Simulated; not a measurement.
**LaH3 under changes of volume**

One of the cells (10.818 Å³/atom); the others are scaled copies at fixed shape and fractional positions:

```xyz
4
Lattice="0.0000 2.7865 2.7865 2.7865 0.0000 2.7865 2.7865 2.7865 0.0000" Properties=species:S:1:pos:R:3 pbc="T T T"
La    0.0000    0.0000    0.0000
H     1.3932    1.3932    1.3932
H     4.1797    4.1797    4.1797
H     2.7865    2.7865    2.7865
```

The cell comes from a database or a generator and needn't be the stable form of this composition.

* Program: an electronic-structure code
* Functional: PBE
* Potentials or basis: built-in PAW
* Cutoff: 420 eV (not typed: the program's choice for these potentials)
* k mesh: 8 × 8 × 8
* Occupations: fermi-dirac, width 0.05 eV
* Spin: no spin polarisation

```csv
volume (Å³/atom),energy over the lowest point (meV/atom),pressure (GPa)
10.169,9.76,5.3
10.385,4.03,3.3
10.601,0.85,1.5
10.818,0.00,-0.2
11.034,?,?
11.250,4.43,-3.0
11.467,9.35,-4.2
```

Task: What does the run at 11.034 Å³/atom give?

Result: Energy over the lowest point 1.26 meV/atom; pressure -1.7 GPa.

Worked out: A Birch-Murnaghan fit of order 3 (a polynomial in V^(-2/3)) to the other rows has its minimum at 10.79 Å³/atom with B0 = V·E''(V) = 79 GPa and B' = 3.9. It gives 1.26 meV/atom at 11.034 Å³/atom, against the run's 1.26, and -dE/dV = -1.7 GPa, against -1.7.

Energies are extrapolated to zero smearing.

Timing: 7 timed runs behind this (PBE single point; inputs of 4 atoms) took 0.73 to 1.3 s of wall time each (median 0.89 s), on 2 threads of Arm Neoverse V1. Launch command: `dft run input.yaml --threads 2 --pin off --max-ram 5120MiB --backend cpu --events-out ev --progress --plain --runs-dir out`. The hosts were shared, so the times are rough. The program was a development build.
